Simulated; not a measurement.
A plane-wave DFT run (scalar-relativistic PAW potentials unless the input names others): input and command.

```yaml
crystal:
  lattice:
    - [0.0, 3.3485231683, 3.3485231683]
    - [3.3485231683, 0.0, 3.3485231683]
    - [3.3485231683, 3.3485231683, 0.0]
  atoms:
    - { symbol: In, position: [0.25, 0.25, 0.25] }
    - { symbol: In, position: [0.75, 0.75, 0.75] }
    - { symbol: Au, position: [0.0, 0.0, 0.0] }
basis:
  ecutwfc: 420
kpoints:
  mp_grid: { grid: [12, 12, 12] }
hamiltonian:
  xc: pbe
scf:
  occupations: { method: gaussian, width: 0.2 }
output:
  forces: true
  eigenvalues: true
  stress: true
```

```bash
dft run input.yaml --threads 1 --pin off --max-ram 2560MiB --backend cpu --events-out ev --progress --plain --runs-dir out
```

Abridged log:
```
Basis set: ecut = 420 eV, 1459 PW (Γ), exchange–correlation on 64×64×64 points (8 copies of the dense FFT grid, shifted against one another)
Bands: 27, of which v1, the nominal top of the filled ones, is band 23 counted from 1 (22 counted from 0)
Symmetry: 48 space group operations
k-points: 72 of 1728
SCF iter   1: F=—  HF=-24345.757390 eV  |F-HF|=—  |Δ(HF+E_count)|=         —  Δρ=1.48e-3  dr2=1.38e-3  ethr=1.77e-3  ⟨swp⟩=5.4  Hψ=7554  notcnv=0
SCF iter   2: F=—  HF=-24345.758400 eV  |F-HF|=—  |Δ(HF+E_count)|=   1.01e-3  Δρ=9.92e-4  dr2=6.67e-4  ethr=3.07e-6  ⟨swp⟩=2.1  Hψ=4104  notcnv=0
SCF iter   3: F=—  HF=-24345.758250 eV  |F-HF|=—  |Δ(HF+E_count)|=   1.50e-4  Δρ=3.27e-4  dr2=9.07e-5  ethr=1.48e-6  ⟨swp⟩=2.1  Hψ=3479  notcnv=0
SCF iter   4: F=—  HF=-24345.758233 eV  |F-HF|=—  |Δ(HF+E_count)|=   1.74e-5  Δρ=7.60e-5  dr2=4.49e-6  ethr=2.02e-7  ⟨swp⟩=2.0  Hψ=2438  notcnv=0
SCF iter   5: F=—  HF=-24345.758232 eV  |F-HF|=—  |Δ(HF+E_count)|=   4.48e-7  Δρ=2.32e-5  dr2=4.08e-7  ethr=9.98e-9  ⟨swp⟩=2.0  Hψ=3229  notcnv=0
SCF iter   6: F=-24345.758232 eV  HF=-24345.758232 eV  |F-HF|=1.08e-9  |Δ(HF+E_count)|=   2.41e-8  Δρ=2.25e-6  dr2=2.98e-9  ethr=2.22e-10  ⟨swp⟩=6.5  Hψ=8673  notcnv=0
SCF 1 converged in 6 iterations: F = -24345.758232 eV  dr2 = 2.98e-9
SCF converged after 6 iterations
Free energy (F): -24345.758232 eV
Harris-Foulkes:  -24345.758232 eV  (|F-HF|=1.08e-9)
Internal energy: -24345.735608 eV  (E = F + TS)
E sigma→0 (E₀):  -24345.746920 eV
Entropy (-TS):   -0.022625 eV (-7.542 meV/atom)
Fermi energy:    11.527908 eV
--- Forces (eV/Å), atoms counted from 1 ---
  atom   1  In     0.00000000     0.00000000     0.00000000
  atom   2  In     0.00000000     0.00000000     0.00000000
  atom   3  Au     0.00000000     0.00000000     0.00000000
--- Stress (GPa, compression-positive) ---
       -0.097932       0.000000       0.000000
        0.000000      -0.097932       0.000000
        0.000000       0.000000      -0.097932
  P = ⅓ Tr σ = -0.0979 GPa (-0.979 kbar)
```

Apart from outputs, empty bands and the relaxation, which only the reference makes, the input differs from a reference run on usual settings in scf.occupations.width: 0.1 → 0.2. The reference, at the same geometry, ended its own course with pressure -0.04 GPa, largest force 0.000 eV/Å, no gap on the mesh. This run converged in 6 SCF iterations with an energy at zero smearing 0.21 meV/atom above the reference's, pressure -0.10 GPa, largest force 0.000 eV/Å, no gap on the mesh. Its smearing width is looser than usual, yet energy, pressure and forces hardly moved.

Time: 3.6 s on 1 thread of Intel(R) Xeon(R) 6975P-C (Granite Rapids) (shared host), peak memory 0.46 GiB.